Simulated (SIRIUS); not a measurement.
Wanted: the native input for a SIRIUS 7.12.0 run.

- Task: band structure
- Functional: LDA
- Potentials or basis: all-electron FP-LAPW
- Cutoff: 276 eV
- Basis: apw+lo standard
- k mesh: 9 × 9 × 9
- Occupations: fermi-dirac, width 0.05 eV
- Spin: collinear spin, ferromagnetic start
- Starting moments: [7.0, 0.0] μB
- Muffin tin radii: Eu 2.65, O 1.6 bohr
- Basis cutoff (gk_cutoff): 4.5 1/bohr
- Cutoff of density and potential (pw_cutoff): 23 1/bohr
- lmax of the basis: 13
- lmax of density and potential: 8
- Valence relativity: iora
- Core states: Eu 1s2s2p3s3p3d4s4p, O 1s
- Local orbitals (radial functions): Eu 17, O 10
- Reference energy of the basis: 0.32 Ha
- Smallest sphere radius times basis cutoff: 7.2
- Start of the SCF: LDA density

Crystal: EuO.

```
Eu O
1.0
     0.00000    2.57195    2.57195
     2.57195    0.00000    2.57195
     2.57195    2.57195    0.00000
Eu O
1 1
Direct
  0.00000 0.00000 0.00000
  0.50000 0.50000 0.50000
```

These files were run (other wordings do the same):

sirius.json

```json
{
  "control": {
    "processing_unit": "cpu",
    "std_evp_solver_name": "lapack",
    "gen_evp_solver_name": "lapack",
    "verbosity": 2,
    "print_forces": true,
    "ortho_rf": true,
    "use_second_variation": true,
    "rmt_max": 3.0,
    "num_bands_to_print": 24,
    "save_wf": true
  },
  "parameters": {
    "electronic_structure_method": "full_potential_lapwlo",
    "xc_functionals": ["XC_LDA_X", "XC_LDA_C_PW"],
    "core_relativity": "dirac",
    "valence_relativity": "iora",
    "num_fv_states": 32,
    "smearing": "fermi_dirac",
    "smearing_width": 0.0018374661,
    "pw_cutoff": 23,
    "gk_cutoff": 4.5,
    "lmax_apw": 13,
    "lmax_rho": 8,
    "lmax_pot": 8,
    "num_mag_dims": 1,
    "auto_rmt": 0,
    "ngridk": [9, 9, 9],
    "shiftk": [0, 0, 0],
    "num_dft_iter": 80,
    "energy_tol": 1e-07,
    "density_tol": 1e-05,
    "use_symmetry": true
  },
  "settings": {"tol_ne": 1e-10},
  "iterative_solver": {"type": "exact"},
  "mixer": {"type": "anderson", "beta": 0.2, "max_history": 12},
  "unit_cell": {
    "lattice_vectors": [[0.0, 4.8602811062, 4.8602811062], [4.8602811062, 0.0, 4.8602811062], [4.8602811062, 4.8602811062, 0.0]],
    "atom_types": ["Eu", "O"],
    "atom_files": {"Eu": "Eu.json", "O": "O.json"},
    "atoms": {"Eu": [[0.0, 0.0, 0.0, 0.0, 0.0, 7.0]], "O": [[0.5, 0.5, 0.5, 0.0, 0.0, 0.0]]}
  }
}
```

Eu.json

```json
{
  "name": "europium",
  "symbol": "Eu",
  "number": 63,
  "mass": 151.964,
  "rmin": 1e-06,
  "rmt": 2.65,
  "nrmt": 800,
  "rinf": 18.83,
  "core": "1s2s2p3s3p3d4s4p",
  "valence": [
    {"basis": [{"enu": 0.12, "dme": 0, "n": 0, "auto": 0}, {"enu": 0.12, "dme": 1, "n": 0, "auto": 0}]},
    {"l": 0, "n": 1, "basis": [{"enu": 0.22, "dme": 0, "n": 0, "auto": 0}]},
    {"l": 1, "n": 2, "basis": [{"enu": 0.22, "dme": 0, "n": 0, "auto": 0}]},
    {"l": 2, "n": 3, "basis": [{"enu": 0.22, "dme": 0, "n": 0, "auto": 0}]},
    {"l": 3, "n": 4, "basis": [{"enu": 0.22, "dme": 0, "n": 0, "auto": 0}]},
    {"l": 4, "n": 5, "basis": [{"enu": 0.22, "dme": 0, "n": 0, "auto": 0}]}
  ],
  "lo": [
    {"l": 0, "basis": [{"enu": 0.22, "dme": 0, "n": 0, "auto": 0}, {"enu": 0.22, "dme": 1, "n": 0, "auto": 0}]},
    {
      "l": 0,
      "basis": [{"enu": -1.3077, "dme": 0, "n": 5, "auto": 1}, {"enu": -1.3077, "dme": 1, "n": 5, "auto": 1}]
    },
    {
      "l": 0,
      "basis": [{"enu": -1.3077, "dme": 1, "n": 5, "auto": 1}, {"enu": 0.22, "dme": 0, "n": 0, "auto": 0}]
    },
    {"l": 0, "basis": [{"enu": 0.22, "dme": 0, "n": 0, "auto": 0}, {"enu": 2.4984, "dme": 0, "n": 0, "auto": 0}]},
    {"l": 1, "basis": [{"enu": 0.22, "dme": 0, "n": 0, "auto": 0}, {"enu": 0.22, "dme": 1, "n": 0, "auto": 0}]},
    {
      "l": 1,
      "basis": [{"enu": -0.5439, "dme": 0, "n": 5, "auto": 1}, {"enu": -0.5439, "dme": 1, "n": 5, "auto": 1}]
    },
    {
      "l": 1,
      "basis": [{"enu": -0.5439, "dme": 1, "n": 5, "auto": 1}, {"enu": 0.22, "dme": 0, "n": 0, "auto": 0}]
    },
    {"l": 1, "basis": [{"enu": 0.22, "dme": 0, "n": 0, "auto": 0}, {"enu": 2.8401, "dme": 0, "n": 0, "auto": 0}]},
    {"l": 2, "basis": [{"enu": 0.22, "dme": 0, "n": 0, "auto": 0}, {"enu": 0.22, "dme": 1, "n": 0, "auto": 0}]},
    {
      "l": 2,
      "basis": [{"enu": -4.6148, "dme": 0, "n": 4, "auto": 1}, {"enu": -4.6148, "dme": 1, "n": 4, "auto": 1}]
    },
    {
      "l": 2,
      "basis": [{"enu": -4.6148, "dme": 1, "n": 4, "auto": 1}, {"enu": 0.22, "dme": 0, "n": 0, "auto": 0}]
    },
    {"l": 2, "basis": [{"enu": 0.22, "dme": 0, "n": 0, "auto": 0}, {"enu": 3.1819, "dme": 0, "n": 0, "auto": 0}]},
    {"l": 3, "basis": [{"enu": 0.22, "dme": 0, "n": 0, "auto": 0}, {"enu": 0.22, "dme": 1, "n": 0, "auto": 0}]},
    {"l": 3, "basis": [{"enu": 0.22, "dme": 1, "n": 0, "auto": 0}, {"enu": 0.22, "dme": 2, "n": 0, "auto": 0}]},
    {"l": 3, "basis": [{"enu": 0.22, "dme": 0, "n": 0, "auto": 0}, {"enu": 2.6978, "dme": 0, "n": 0, "auto": 0}]},
    {"l": 4, "basis": [{"enu": 0.22, "dme": 0, "n": 0, "auto": 0}, {"enu": 0.22, "dme": 1, "n": 0, "auto": 0}]},
    {"l": 4, "basis": [{"enu": 0.22, "dme": 0, "n": 0, "auto": 0}, {"enu": 2.9541, "dme": 0, "n": 0, "auto": 0}]}
  ],
  "free_atom": [... radial grid and density of the free atom, the start of the SCF ...]
}
```

O.json

```json
{
  "name": "oxygen",
  "symbol": "O",
  "number": 8,
  "mass": 15.9994,
  "rmin": 1e-06,
  "rmt": 1.6,
  "nrmt": 800,
  "rinf": 11.55,
  "core": "1s",
  "valence": [
    {"basis": [{"enu": 0.12, "dme": 0, "n": 0, "auto": 0}, {"enu": 0.12, "dme": 1, "n": 0, "auto": 0}]},
    {"l": 0, "n": 1, "basis": [{"enu": 0.0028, "dme": 0, "n": 0, "auto": 0}]},
    {"l": 1, "n": 2, "basis": [{"enu": 0.22, "dme": 0, "n": 0, "auto": 0}]},
    {"l": 2, "n": 3, "basis": [{"enu": 0.22, "dme": 0, "n": 0, "auto": 0}]},
    {"l": 3, "n": 4, "basis": [{"enu": 0.22, "dme": 0, "n": 0, "auto": 0}]}
  ],
  "lo": [
    {
      "l": 0,
      "basis": [{"enu": 0.0028, "dme": 0, "n": 0, "auto": 0}, {"enu": 0.0028, "dme": 1, "n": 0, "auto": 0}]
    },
    {
      "l": 0,
      "basis": [{"enu": 0.0028, "dme": 1, "n": 0, "auto": 0}, {"enu": 0.0028, "dme": 2, "n": 0, "auto": 0}]
    },
    {
      "l": 0,
      "basis": [{"enu": 0.0028, "dme": 0, "n": 0, "auto": 0}, {"enu": 4.6903, "dme": 0, "n": 0, "auto": 0}]
    },
    {"l": 1, "basis": [{"enu": 0.22, "dme": 0, "n": 0, "auto": 0}, {"enu": 0.22, "dme": 1, "n": 0, "auto": 0}]},
    {"l": 1, "basis": [{"enu": 0.22, "dme": 1, "n": 0, "auto": 0}, {"enu": 0.22, "dme": 2, "n": 0, "auto": 0}]},
    {"l": 1, "basis": [{"enu": 0.22, "dme": 0, "n": 0, "auto": 0}, {"enu": 5.6106, "dme": 0, "n": 0, "auto": 0}]},
    {"l": 2, "basis": [{"enu": 0.22, "dme": 0, "n": 0, "auto": 0}, {"enu": 0.22, "dme": 1, "n": 0, "auto": 0}]},
    {"l": 2, "basis": [{"enu": 0.22, "dme": 1, "n": 0, "auto": 0}, {"enu": 0.22, "dme": 2, "n": 0, "auto": 0}]},
    {"l": 2, "basis": [{"enu": 0.22, "dme": 0, "n": 0, "auto": 0}, {"enu": 6.3137, "dme": 0, "n": 0, "auto": 0}]},
    {"l": 3, "basis": [{"enu": 0.22, "dme": 0, "n": 0, "auto": 0}, {"enu": 0.22, "dme": 1, "n": 0, "auto": 0}]}
  ],
  "free_atom": [... radial grid and density of the free atom, the start of the SCF ...]
}
```

sirius_start.json

```json
{
  "control": {
    "processing_unit": "cpu",
    "std_evp_solver_name": "lapack",
    "gen_evp_solver_name": "lapack",
    "verbosity": 1,
    "print_forces": false,
    "ortho_rf": true,
    "use_second_variation": true,
    "rmt_max": 3.0,
    "num_bands_to_print": 24,
    "save_wf": false
  },
  "parameters": {
    "electronic_structure_method": "full_potential_lapwlo",
    "xc_functionals": ["XC_LDA_X", "XC_LDA_C_PW"],
    "core_relativity": "dirac",
    "valence_relativity": "iora",
    "num_fv_states": 32,
    "smearing": "fermi_dirac",
    "smearing_width": 0.0055123983,
    "pw_cutoff": 23,
    "gk_cutoff": 3.6,
    "lmax_apw": 13,
    "lmax_rho": 8,
    "lmax_pot": 8,
    "num_mag_dims": 1,
    "auto_rmt": 0,
    "ngridk": [4, 4, 4],
    "shiftk": [0, 0, 0],
    "num_dft_iter": 30,
    "energy_tol": 0.01,
    "density_tol": 0.05,
    "use_symmetry": true
  },
  "settings": {"tol_ne": 1e-10},
  "iterative_solver": {"type": "exact"},
  "mixer": {"type": "anderson", "beta": 0.2, "max_history": 12},
  "unit_cell": {
    "lattice_vectors": [[0.0, 4.8602811062, 4.8602811062], [4.8602811062, 0.0, 4.8602811062], [4.8602811062, 4.8602811062, 0.0]],
    "atom_types": ["Eu", "O"],
    "atom_files": {"Eu": "Eu.json", "O": "O.json"},
    "atoms": {"Eu": [[0.0, 0.0, 0.0, 0.0, 0.0, 7.0]], "O": [[0.5, 0.5, 0.5, 0.0, 0.0, 0.0]]}
  }
}
```

sirius_bands.json

```json
{
  "control": {
    "processing_unit": "cpu",
    "std_evp_solver_name": "lapack",
    "gen_evp_solver_name": "lapack",
    "verbosity": 2,
    "print_forces": true,
    "ortho_rf": true,
    "use_second_variation": true,
    "rmt_max": 3.0,
    "num_bands_to_print": 24,
    "save_wf": true
  },
  "parameters": {
    "electronic_structure_method": "full_potential_lapwlo",
    "xc_functionals": ["XC_LDA_X", "XC_LDA_C_PW"],
    "core_relativity": "dirac",
    "valence_relativity": "iora",
    "num_fv_states": 32,
    "smearing": "fermi_dirac",
    "smearing_width": 0.0018374661,
    "pw_cutoff": 23,
    "gk_cutoff": 4.5,
    "lmax_apw": 13,
    "lmax_rho": 8,
    "lmax_pot": 8,
    "num_mag_dims": 1,
    "auto_rmt": 0,
    "ngridk": [9, 9, 9],
    "shiftk": [0, 0, 0],
    "num_dft_iter": 80,
    "energy_tol": 1e-07,
    "density_tol": 1e-05,
    "use_symmetry": true
  },
  "settings": {"tol_ne": 1e-10},
  "iterative_solver": {"type": "exact"},
  "mixer": {"type": "anderson", "beta": 0.2, "max_history": 12},
  "unit_cell": {
    "lattice_vectors": [[0.0, 4.8602811062, 4.8602811062], [4.8602811062, 0.0, 4.8602811062], [4.8602811062, 4.8602811062, 0.0]],
    "atom_types": ["Eu", "O"],
    "atom_files": {"Eu": "Eu.json", "O": "O.json"},
    "atoms": {"Eu": [[0.0, 0.0, 0.0, 0.0, 0.0, 7.0]], "O": [[0.5, 0.5, 0.5, 0.0, 0.0, 0.0]]}
  },
  "kpoints_rel": {
    "G": [0.0, 0.0, 0.0],
    "K": [0.375, 0.375, 0.75],
    "L": [0.5, 0.5, 0.5],
    "U": [0.625, 0.25, 0.625],
    "W": [0.5, 0.25, 0.75],
    "X": [0.5, 0.0, 0.5]
  },
  "kpoints_path": ["G", "X", "W", "K", "G", "L", "U", "W", "L", "K"]
}
```

Potentials or basis: all-electron FP-LAPW, apw+lo standard.

Command:

```bash
$ OMP_NUM_THREADS=1 sirius.scf --input=sirius_start.json --output=start.json
$ OMP_NUM_THREADS=1 sirius.scf --input=sirius.json --output=output.json --task=1
$ OMP_NUM_THREADS=1 sirius.scf --input=sirius_bands.json --output=bands_out.json --task=2
```

Results of the run:

The band gap along the path is none (metal or under the smearing width), the net moment is 6.97 μB per cell and the site moments are Eu +6.79; O -0.08 μB. The all electrons inside the program's atomic spheres are Eu 60.93; O 7.06 (radii Eu 2.65, O 1.6 bohr).

Caveat: spin-orbit coupling is left out, which moves the levels of the heavy elements; a cell with one magnetic atom can't hold antiferromagnetic order, which such compounds often take; without U or exact exchange the f levels are misplaced, which can close gaps and shift moments and volumes.

It took 5.9 min on 1 thread of Arm Neoverse V2 (shared host), peak memory 1.1 GiB.
